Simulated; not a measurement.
# Al7ZnN8: the cost of one run

Method: DFT PBE, scalar-relativistic, plane waves, PAW.

The COD entry's cell or inner coordinates are ideal or old and differ from later refinements, so a difference from it is no clean test against experiment.

2 further runs of the same task are left out: 2 set aside as unsound or not needed.

**1. The system as given**

The structure is hexagonal, space group P6_3mc (No. 186). Conventional cell: a = 3.130 Å, b = 3.130 Å, c = 5.018 Å, α = 90.00°, β = 90.00°, γ = 120.00°. Al (site symmetry 3m) has 4 N at 1.90 to 1.91 Å as nearest neighbours. N (site symmetry 3m) has 4 Al at 1.90 to 1.91 Å as nearest neighbours.

Structure file:

```
CELL_PARAMETERS angstrom
3.13025 0.00000 0.00000
-1.56512 2.71087 0.00000
0.00000 0.00000 5.01796
ATOMIC_POSITIONS crystal
Al 0.33333 0.66667 0.99923
Al 0.66667 0.33333 0.49923
N 0.33333 0.66667 0.38077
N 0.66667 0.33333 0.88077
```

It is the result of an earlier relaxation at this level (volume 10.65 Å³/atom; gap on the mesh: 4.03 eV).

The host's static dielectric tensor, from an earlier linear-response run, has a mean of 8.81.

The perfect supercell (rows 0 0 1; 0 2 0; -2 -2 0 in vectors of this cell) comes from an earlier run at this level (16 atoms, E(σ→0) -7393.9050 eV, gap 4.03 eV on its own mesh).

**2. Setting up the defect**

The atom at (0.999, 0.167, 0.333) of the supercell is replaced. A small random displacement (spread 0.05 Å) lets the symmetry of the site break. Its neighbours are 3 N at 1.90 Å, 1 N at 1.92 Å.

**3. Relaxing the defect, charge 0**

Contents of input.yaml:

```yaml
crystal:
  lattice:
    - [0.0, 0.0, 5.0179604226]
    - [-3.1302455678, 5.4217443637, 0.0]
    - [-3.1302455678, -5.4217443637, 0.0]
  atoms:
    - { symbol: Zn, position: [0.9749641009, 0.1690217907, 0.3402765953], spin: 0.2 }
    - { symbol: Al, position: [0.9992286462, 0.6666666667, 0.3333333333] }
    - { symbol: Al, position: [0.9992286462, 0.1666666667, 0.8333333333] }
    - { symbol: Al, position: [0.9992286462, 0.6666666667, 0.8333333333] }
    - { symbol: Al, position: [0.4992286462, 0.8333333333, 0.1666666667] }
    - { symbol: Al, position: [0.4992286462, 0.3333333333, 0.1666666667] }
    - { symbol: Al, position: [0.4992286462, 0.8333333333, 0.6666666667] }
    - { symbol: Al, position: [0.4992286462, 0.3333333333, 0.6666666667] }
    - { symbol: "N", position: [0.3822688641, 0.1736089179, 0.3448128371], spin: 0.2 }
    - { symbol: "N", position: [0.3807713538, 0.6666666667, 0.3333333333] }
    - { symbol: "N", position: [0.3807713538, 0.1666666667, 0.8333333333] }
    - { symbol: "N", position: [0.3807713538, 0.6666666667, 0.8333333333] }
    - { symbol: "N", position: [0.8668492769, 0.8329623653, 0.1770821607], spin: 0.2 }
    - { symbol: "N", position: [0.8898332794, 0.3248026131, 0.1707449373], spin: 0.2 }
    - { symbol: "N", position: [0.8807713538, 0.8333333333, 0.6666666667] }
    - { symbol: "N", position: [0.8755549611, 0.3328176968, 0.6669578708], spin: 0.2 }
  host:
    lattice:
      - [3.1302455678, 0.0, 0.0]
      - [-1.5651227839, 2.7108721818, 0.0]
      - [0.0, 0.0, 5.0179604226]
    atoms:
      - { symbol: Al, position: [0.3333333333, 0.6666666667, -0.0007713538] }
      - { symbol: Al, position: [0.6666666667, 0.3333333333, 0.4992286462] }
      - { symbol: "N", position: [0.3333333333, 0.6666666667, 0.3807713538] }
      - { symbol: "N", position: [0.6666666667, 0.3333333333, 0.8807713538] }
basis:
  ecutwfc: 420
  xc_grid: 2
kpoints:
  mp_grid: { grid: [2, 2, 2], shift: [0.0, 0.0, 0.0] }
hamiltonian:
  xc: pbe
scf:
  occupations: { method: gaussian, width: 0.01 }
output:
  forces: true
  stress: false
  eigenvalues: true
  populations: true
  charged_corrections:
    defect_position: [0.99922865, 0.16666667, 0.33333333]
    epsilon: [[8.2949, 0.0, 0.0], [0.0, 8.2949, 0.0], [0.0, 0.0, 9.8373]]
  write_density: true
  write_potential: true
  elf: true
  volumetric_format: npy
magnetization:
  spin_polarized: true
relax:
  adjacent_minimum: "off"
  f_tol: 0.025
  max_steps: 45
```

The run is started by

```console
$ dft run input.yaml --threads 2 --pin off --max-ram 5120MiB --backend cpu --events-out ev --progress --plain --runs-dir out
```

What time and memory should one allow on 2 threads of Intel Xeon Platinum 8375C at 2.90GHz (Ice Lake), shared host?

About 30 s, with a peak of 0.59 GiB.
